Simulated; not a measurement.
EuS:

```xyz
2
Lattice="0.0000 2.9785 2.9785 2.9785 0.0000 2.9785 2.9785 2.9785 0.0000" Properties=species:S:1:pos:R:3 pbc="T T T"
Eu    0.0000    0.0000    0.0000
S     2.9785    2.9785    2.9785
```

| Item | Value |
| --- | --- |
| Program | unnamed code |
| Task | relaxation of cell and atoms |
| Functional | BLYP |
| Dispersion | D4 |
| Potentials or basis | built-in PAW |
| Cutoff | 420 eV (not typed: the program's choice for these potentials) |
| k mesh | 8 × 8 × 8 |
| Occupations | fermi-dirac, width 0.05 eV |
| Spin | collinear spin, ferromagnetic start |
| Starting moments | [7.0, 0.0] μB |

At the start: volume 26.42 Å³/atom.

Task: How do energy, volume and symmetry change on relaxing?

Result: It ends after 5 steps and the volume is 24.90 Å³/atom (-5.8 %); space group Fm-3m (No. 225, to 0.05 Å); moment 6.96 μB per cell.

Step by step:
```tsv
step	energy change (eV)	largest force (eV/Å)	volume (Å³)
1	0.0000	0.0000	52.85
2	-0.0270	0.0000	48.97
3	-0.0288	0.0000	49.89
4	-0.0289	0.0000	49.80
5	-0.0276	0.0000	49.80
```

Final structure:
```cif
data_structure
_symmetry_space_group_name_H-M 'P 1'
_symmetry_Int_Tables_number 1
_cell_length_a 4.1296
_cell_length_b 4.1296
_cell_length_c 4.1296
_cell_angle_alpha 60.000
_cell_angle_beta 60.000
_cell_angle_gamma 60.000
_cell_volume 49.80
loop_
_atom_site_label
_atom_site_type_symbol
_atom_site_fract_x
_atom_site_fract_y
_atom_site_fract_z
_atom_site_occupancy
Eu1 Eu 0.00000 0.00000 0.00000 1
S1 S 0.50000 0.50000 0.50000 1
```

Caveat: the plane-wave basis is chosen anew once the cell has moved, so the energies of steps on either side of that aren't comparable; a cell with one magnetic atom can't hold antiferromagnetic order, which such compounds often take; without U or exact exchange the f levels are misplaced, which can close gaps and shift moments and volumes; the PAW data sets come from PBE, with cores solved anew for the run's functional, which leaves a small shift of forces and pressure.

Timing: the BLYP+D4 cell relaxation behind this (2 atoms in its input) took 10 s of wall time on 2 threads of Arm Neoverse V1, with a peak memory of 0.37 GiB. Launch command: `dft run input.yaml --threads 2 --pin off --max-ram 5632MiB --backend cpu --events-out ev --progress --plain --runs-dir out`. The host was shared, so the time is rough. The program was a development build.
